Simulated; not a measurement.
Input and command of a plane-wave DFT calculation:

```yaml
crystal:
  lattice:
    - [0.0, 3.7955, 3.7955]
    - [3.7955, 0.0, 3.7955]
    - [3.7955, 3.7955, 0.0]
  atoms:
    - { symbol: Hf, position: [0.0, 0.0, 0.0] }
    - { symbol: Hf, position: [0.25, 0.25, 0.25] }
    - { symbol: W, position: [0.625, 0.625, 0.625] }
    - { symbol: W, position: [0.125, 0.625, 0.625] }
    - { symbol: W, position: [0.625, 0.625, 0.125] }
    - { symbol: W, position: [0.625, 0.125, 0.625] }
basis:
  ecutwfc: 420
kpoints:
  mp_grid: { grid: [4, 4, 4] }
hamiltonian:
  xc: pbe
scf:
  occupations: { method: gaussian, width: 0.1 }
output:
  forces: true
  stress: true
  eigenvalues: true
```

```bash
dft run input.yaml --threads 2 --pin off --max-ram 5120MiB --backend cpu --events-out ev --progress --plain --runs-dir out
```

Processor: Arm Neoverse V2, 2 threads, on a host shared with other jobs.

Question: Estimate time, memory and problem size.

Answer: About 1.6 s on 2 threads of Arm Neoverse V2, on a shared host, peak memory 0.42 GiB. It solves 65 bands at 8 k points (the mesh reduced by the symmetry that the task leaves, which can be less than the crystal's) with about 2109 plane waves, in 6 SCF iterations.